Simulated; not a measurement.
## KNaLaTaO5: what each run costs

Cell: 18 atoms, space group P4/nmm, a = 5.849 Å, b = 5.849 Å, c = 8.360 Å, α = 90.00°, β = 90.00°, γ = 90.00°.

All runs are DFT with the program on 1 thread of Arm Neoverse V2 (aarch64; 8 cores open to the job, memory cap 2.5 GiB, no GPU), a shared host.

Question: Rank the runs by wall time, shortest first.
A. single point, PBE, 420 eV, 4×4×3 k-points, smearing 0.02 eV
B. single point, r2SCAN, 500 eV, 4×4×3 k-points, smearing 0.02 eV
C. single point, PBE with spin–orbit coupling, 420 eV, 4×4×3 k-points, smearing 0.02 eV

Answer: A (27 s, 0.76 GiB), B (59 s, 1.2 GiB), C (4.5 min, 1.8 GiB).
